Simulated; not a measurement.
**Relaxation of Gd2Mo2C3, step by step**

The computed numbers are results of PBE+U (U_eff = 6 eV on Gd 4f), scalar-relativistic (collinear spin) in a plane-wave PAW code at 420 eV, Γ-centred 8×8×6 mesh, 0.05 eV Gaussian smearing. The datasets are the program's generated set soft_2.

The chain of runs began from a measured cell (COD), expanded in volume.

```yaml
crystal:
  lattice:
    - [5.9218373861, -1.6762658826, -0.02026273]
    - [5.9218373861, 1.6762658826, -0.02026273]
    - [-2.2721103278, 0.0, 5.278342863]
  atoms:
    - { symbol: Gd, position: [0.3913676235, 0.3913676235, 0.1798239026], spin: 7.64 }
    - { symbol: Gd, position: [0.6086323765, 0.6086323765, 0.8201760974], spin: 7.64 }
    - { symbol: Mo, position: [0.1585233366, 0.1585233366, 0.3243334197] }
    - { symbol: Mo, position: [0.8414766634, 0.8414766634, 0.6756665803] }
    - { symbol: C, position: [0.2496322319, 0.2496322319, 0.7296116842] }
    - { symbol: C, position: [0.7503677681, 0.7503677681, 0.2703883158] }
    - { symbol: C, position: [0.0, 0.0, 0.0] }
basis:
  ecutwfc: 420
  ecutrho_ratio: 4
kpoints:
  mp_grid: { grid: [8, 8, 6] }
hamiltonian:
  xc: pbe
  hubbard:
    sites:
      - { species: Gd, l: f, u_eff: 6.0, starting_ns: start.occupation_matrices }
    ns_hold: { iters: 6 }
scf:
  occupations: { method: gaussian, width: 0.05 }
  lower_state_search: "off"
output:
  forces: true
  stress: true
  eigenvalues: true
  populations: true
magnetization:
  spin_polarized: true
relax:
  f_tol: 0.01
  max_steps: 40
  cell: { stress_tol: 0.1, fix: [volume] }
```

Launched as:
```sh
dft run input.yaml --threads 4 --pin off --max-ram 8192MiB --backend cpu --events-out ev --progress --plain --runs-dir out
```

Positions (Å) and forces (eV/Å) at the first step:

```xyz
7
Lattice="5.922 -1.676 -0.020 5.922 1.676 -0.020 -2.272 0.000 5.278" Properties=species:S:1:pos:R:3:forces:R:3 pbc="T T T"
Gd    4.227    0.000    0.933    0.048    0.000    0.133
Gd    5.345    0.000    4.305   -0.048    0.000   -0.133
Mo    1.141    0.000    1.706   -0.149    0.000    0.038
Mo    8.431    0.000    3.532    0.149    0.000   -0.038
C     1.299    0.000    3.841   -0.111    0.000    0.110
C     8.273    0.000    1.397    0.111    0.000   -0.110
C     0.000    0.000    0.000    0.000    0.000    0.000
```

Where does the relaxation end?

After 6 further evaluations the energy is 0.7 meV/atom lower and the largest force component 0.002 eV/Å; space group C2/m. The volume was held, and the pressure there is 3.1 GPa, so this isn't the equilibrium cell, whose volume is 15.3 against 14.9 Å³/atom here.
```xyz
7
Lattice="5.927 -1.674 -0.008 5.927 1.674 -0.008 -2.263 0.000 5.276" Properties=species:S:1:pos:R:3 pbc="T T T"
Gd    4.232    0.000    0.953
Gd    5.358    0.000    4.307
Mo    1.136    0.000    1.712
Mo    8.455    0.000    3.549
C     1.307    0.000    3.854
C     8.284    0.000    1.406
C     0.000    0.000    0.000
```

The course:

| step | E − E(end) (meV/atom) | largest force component (eV/Å) | P (GPa) | a (Å) | b (Å) | c (Å) | accepted |
| --- | --- | --- | --- | --- | --- | --- | --- |
| 1 | 0.67 | 0.149 | 3.83 | 6.155 | 6.155 | 5.747 | yes |
| 2 | 3.70 | 0.488 | 2.20 | 6.172 | 6.172 | 5.720 | no |
| 3 | 0.07 | 0.052 | 3.25 | 6.160 | 6.160 | 5.738 | yes |
| 4 | 0.01 | 0.017 | 3.13 | 6.158 | 6.158 | 5.741 | yes |
| 5 | 0.01 | 0.025 | 3.12 | 6.158 | 6.158 | 5.743 | no |
| 6 | 0.01 | 0.002 | 3.12 | 6.159 | 6.159 | 5.741 | yes |
| 7 | 0.00 | 0.002 | 3.12 | 6.159 | 6.159 | 5.741 | yes |

Late in the path the plane-wave basis is renewed for the changed cell, which shifts energy and pressure at the same geometry (Pulay error), so rows before the renewal hold an offset.

The run read the state of its open shells from an earlier run, which isn't shown.

Step 6 in full:

```xyz
7
Lattice="5.927 -1.674 -0.008 5.927 1.674 -0.008 -2.263 0.000 5.276" Properties=species:S:1:pos:R:3:forces:R:3 pbc="T T T"
Gd    4.232    0.000    0.953    0.000    0.000   -0.001
Gd    5.358    0.000    4.307    0.000    0.000    0.001
Mo    1.136    0.000    1.712    0.000    0.000    0.001
Mo    8.455    0.000    3.549    0.000    0.000   -0.001
C     1.307    0.000    3.854    0.001    0.000    0.002
C     8.284    0.000    1.406   -0.001    0.000   -0.002
C     0.000    0.000    0.000    0.000    0.000    0.000
```

Run time: 3.7 min on 4 threads of Arm Neoverse V1 (shared host), peak memory 1.6 GiB.

These numbers lack spin–orbit coupling.
